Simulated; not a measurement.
## 69Ga NMR of the central transition in GaAsO₄

Cell: a measured structure from the Crystallography Open Database (COD), its atoms then relaxed with PBE in this cell.

Space group P3_121 (No. 152); a = 5.0510, c = 11.4210 Å, γ = 120.00°.

| site | Wyckoff | site symmetry | x | y | z |
| --- | --- | --- | --- | --- | --- |
| Ga | 3a | .2. | 0.4496 | 0.0000 | 0.3333 |
| As | 3b | .2. | 0.4489 | 0.0000 | 0.8333 |
| O7 | 6c | 1 | 0.3945 | 0.3184 | 0.3814 |
| O13 | 6c | 1 | 0.3948 | 0.2961 | 0.8705 |

One atom of each set is listed.

All values are calculated (DFT, PBE, plane waves and PAW, scalar-relativistic, 420 eV cutoff, Γ-centred 5×5×2 k-points, Fermi–Dirac smearing 0.02 eV), not measured.

69Ga has I = 3/2 and Q = 171.0 mb (Pyykkö 2018); at 28.2 T its Larmor frequency is ν₀ = 289.0 MHz. Only the quadrupole interaction is simulated: positions count from each site's isotropic chemical shift, and J coupling is left out, as are shift anisotropy and dipolar coupling, which fast spinning averages.

Problem. Simulate the second-order pattern (fast magic-angle spinning, Gaussian broadening 0.5 kHz) of site Ga (4 O at 1.85–1.86 Å).

Solution. The calculation gives C_Q = -6.69 MHz and η = 0.95, so ν_Q = 3.34 MHz and the centre of gravity lies at -17.4 ppm (-5.04 kHz).

```
offset (kHz)  height
      -11.69       0
      -11.15       5
      -10.62      15
      -10.08      17
       -9.55      18
       -9.01      19
       -8.48      21
       -7.94      23
       -7.41      25
       -6.87      28
       -6.34      49
       -5.80      89
       -5.27     100
       -4.73      69
       -4.20      52
       -3.66      44
       -3.13      39
       -2.59      35
       -2.06      32
       -1.52      30
       -0.99      28
       -0.46      25
        0.08      10
        0.61       0
```

Run time: the run behind this (18 atoms in its input) took 3.5 min of wall time on one thread of Arm Neoverse N1. Command: `dft run input.yaml --threads 1 --pin off --max-ram 2560MiB --backend cpu --events-out ev --progress --plain --runs-dir out`. The host was shared, so the time is rough. The program was a development build.
